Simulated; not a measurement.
Density of states of KBiS2

```xyz
4
Lattice="2.0644 1.1919 7.3635 -2.0644 1.1919 7.3635 0.0000 -2.3838 7.3635" Properties=species:S:1:pos:R:3 pbc="T T T"
K     0.0000    0.0000   11.0452
Bi    0.0000    0.0000    0.0000
S     0.0000    0.0000   16.2968
S     0.0000    0.0000    5.7937
```

Structure: COD 1559617, as refined from experiment and not relaxed.

Spin–orbit coupling is left out, though it moves levels of the heavy atoms by tenths of an eV or more.

Theory: DFT, PBE, all-electron LAPW, scalar-relativistic.

The runs use a Γ-centred 8×8×8 k mesh, Fermi–Dirac smearing of 0.01 eV, basis error target 1 meV/atom, no spin polarisation.

States per eV and cell, averaged over 0.4 eV, from -9.9 to 5.9 eV, with energies (bin centres) from the valence-band top; empty bins are left out. The partial columns, the largest 5 alone, are projections on Löwdin-orthogonalised atomic shells (those that the program's projection atoms carry: the occupied ones and, for some elements, an empty d or f shell; other empty shells have no column), summed over atoms of an element. Weights on diffuse s and p shells depend on that basis and aren't pure angular character.

```
E (eV)  total  S 3p  Bi 6p  Bi 6s  S 3s  K 4s
  -9.8   0.59  0.06   0.00   0.43  0.09  0.00
  -9.4   1.61  0.16   0.02   0.99  0.43  0.00
  -9.0   1.01  0.09   0.02   0.58  0.31  0.00
  -8.6   0.76  0.07   0.01   0.41  0.26  0.00
  -8.2   0.68  0.06   0.01   0.34  0.26  0.00
  -7.8   0.35  0.03   0.00   0.17  0.14  0.00
  -3.8   1.49  0.86   0.57   0.00  0.04  0.01
  -3.4   2.27  1.36   0.80   0.00  0.06  0.02
  -3.0   2.12  1.33   0.68   0.01  0.05  0.03
  -2.6   3.54  2.31   1.08   0.01  0.06  0.05
  -2.2   3.05  2.10   0.80   0.01  0.06  0.05
  -1.8   1.54  1.12   0.35   0.00  0.02  0.03
  -1.4   1.48  1.20   0.19   0.00  0.02  0.05
  -1.0   7.73  7.31   0.08   0.03  0.02  0.13
  -0.6   2.65  2.47   0.01   0.10  0.00  0.02
  -0.2   4.11  3.48   0.02   0.48  0.01  0.03
   1.4   0.01  0.00   0.01   0.00  0.00  0.00
   1.8   0.17  0.02   0.11   0.00  0.02  0.00
   2.2   0.48  0.08   0.30   0.00  0.06  0.02
   2.6   1.28  0.27   0.76   0.00  0.12  0.06
   3.0   2.64  0.64   1.56   0.00  0.17  0.10
   3.4   2.20  0.59   1.30   0.00  0.09  0.08
   3.8   4.89  1.49   2.73   0.00  0.14  0.14
   4.2   3.34  1.10   1.64   0.00  0.03  0.12
   4.6   0.65  0.05   0.06   0.00  0.00  0.03
   5.0   1.90  0.08   0.04   0.01  0.02  0.26
   5.4   1.91  0.08   0.05   0.01  0.02  0.26
   5.8   1.03  0.03   0.02   0.00  0.00  0.11
```

(1) Which of the resolved shells contributes most in the top eV of the valence band?

## Answers

(1) S 3p, with 91 % of all states there; Bi 6s follows with 6 %.

The run behind this (4 atoms in its input) needed 55 s of wall time on one thread (processor not recorded). The program was a development build.
